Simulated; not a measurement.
## MnI2 under changes of volume

One of the cells (34.071 Å³/atom); the others are scaled copies at fixed shape and fractional positions:

```xyz
3
Lattice="4.1600 0.0000 0.0000 -2.0800 3.6027 0.0000 0.0000 0.0000 6.8200" Properties=species:S:1:pos:R:3 pbc="T T T"
I     2.0800    1.2009    5.1150
I     0.0000    2.4018    1.7050
Mn    0.0000    0.0000    0.0000
```

```yaml
Program: an electronic-structure code
Functional: LDA
Potentials_or_basis: built-in PAW
Cutoff: "420 eV (not typed: the program's choice for these potentials)"
k_mesh: 7 × 7 × 4
Occupations: fermi-dirac, width 0.05 eV
Spin: collinear spin, ferromagnetic start
Starting_moments: "[0.0, 0.0, 4.0] μB"
```

```csv
volume (Å³/atom),energy over the lowest point (meV/atom),pressure (GPa),gap on the mesh (eV),largest force (eV/Å)
32.026,0.00,-2.3,0.67,0.401
32.708,11.09,-2.9,0.75,0.494
33.389,24.71,-3.5,0.82,0.579
34.071,40.56,-4.0,0.89,0.658
34.752,58.37,-4.4,0.95,0.730
35.433,?,?,?,?
36.115,98.92,-5.1,1.06,0.858
```

Q: What does the run at 35.433 Å³/atom give?

A: Energy over the lowest point 77.89 meV/atom; pressure -4.8 GPa; gap on the mesh 1.01 eV; largest force 0.797 eV/Å.

Worked out: A Birch-Murnaghan fit of order 3 (a polynomial in V^(-2/3)) to the other rows has no minimum within the range. It gives 77.88 meV/atom at 35.433 Å³/atom, against the run's 77.89, and -dE/dV = -4.8 GPa, against -4.8. A parabola through the other rows of the gap, of slope 2.84 eV per unit of ln V there, gives 1.01 eV, against the run's 1.01.

Energies are extrapolated to zero smearing.

Caveats: odd divisions of the mesh miss points on the zone boundary, where band edges often lie, so the gap on the mesh can be too wide; spin-orbit coupling is left out, which moves the levels of the heavy elements; the cell's inner coordinates are idealised or old, which leaves forces on the atoms; the PAW data sets come from PBE, with cores solved anew for the run's functional, which leaves a small shift of forces and pressure.

A mesh can miss the band edges.

Run times: 7 timed runs behind this (LDA single point; inputs of 3 atoms) took 6.6 to 13 s of wall time each (median 8.7 s), on 2 threads of Intel Xeon at 2.7 GHz. Launch command: `dft run input.yaml --threads 2 --pin off --max-ram 5632MiB --backend cpu --events-out ev --progress --plain --runs-dir out`. The hosts were shared with other jobs. The program was a development build.
